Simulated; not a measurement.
**TaRu: an axial (c/a) deformation path**

An exercise on one series of results from a longer session: the logs are not shown, and one member is left open.

Computed with an electronic-structure code (DFT PBE, scalar-relativistic, plane waves, PAW, unless a step's input says otherwise).

1 further run of the same task is left out (set aside as unsound or not needed).

## The structure to begin with

It takes space group Cmmm (No. 65, orthorhombic). Conventional cell: a = 3.308 Å, b = 4.683 Å, c = 4.162 Å, α = 90.00°, β = 90.00°, γ = 90.00°. Ta (site symmetry mmm) has 4 Ru at 2.66 Å and 4 Ta at 2.87 Å as nearest neighbours. Around Ru (site symmetry mmm) lie 4 Ta at 2.66 Å and 4 Ru at 2.87 Å.

As a file:

```
CELL_PARAMETERS angstrom
1.65412 -2.34161 0.00000
1.65412 2.34161 0.00000
0.00000 0.00000 4.16242
ATOMIC_POSITIONS crystal
Ta 0.50000 0.50000 0.50000
Ru 0.00000 0.00000 0.00000
```

The structure comes from the Materials Project (structure only).

Set-up of the first run:

The input, input.yaml:

```yaml
crystal:
  lattice:
    - [1.654122, -2.341613, 0.0]
    - [1.654122, 2.341613, 0.0]
    - [0.0, 0.0, 4.162423]
  atoms:
    - { symbol: Ta, position: [0.5, 0.5, 0.5] }
    - { symbol: Ru, position: [0.0, 0.0, 0.0] }
basis:
  ecutwfc: 420
kpoints:
  mp_grid: { grid: [6, 6, 4] }
hamiltonian:
  xc: pbe
scf:
  occupations: { method: gaussian, width: 0.1 }
output:
  forces: true
  stress: true
  eigenvalues: true
```

Launch:

```console
> dft run input.yaml --threads 1 --pin off --max-ram 1228MiB --backend cpu --events-out ev --progress --plain --runs-dir out
```

Steps of the session up to this table: A first look at the start; The reference: the undisturbed cell on the scan's mesh; At ρ = 0.850; Point ρ = 1.200; ρ = 0.920; Point ρ = 1.100.

One of the session's tables, all rows but one given; the rest of the session is left out.

It belongs to the step «The scan collected». Collected from the runs (energy zero: the undisturbed cell):

```
    ρ  ΔE (meV/atom)  pressure (GPa)
0.850           91.5             5.4
0.920           26.9             2.2
1.000            0.0            -0.6
1.100              ?               ?
1.200          153.2            -1.5
```

Q: Estimate the row for ρ = 1.100 from the others.

Worked estimate for «ΔE (meV/atom)». A straight line through the neighbours (1.000, 0.0) and (1.200, 153.2) gives 0.0 + (153.2 − 0.0) × (1.100 − 1.000) / (1.200 − 1.000) = 76.6; a parabola fitted to 3 rows on both sides gives 37.2.

As computed: ΔE (meV/atom): 37.3; pressure (GPa): -2.3. In «ΔE (meV/atom)» the line misses by +39.3 and the parabola by -0.1.

Time and hardware: 5 of the runs behind this (PBE single point; inputs of 2 atoms) needed 23 to 25 s of wall time each (median 24 s), on one thread (processor not recorded). The program was a development build.
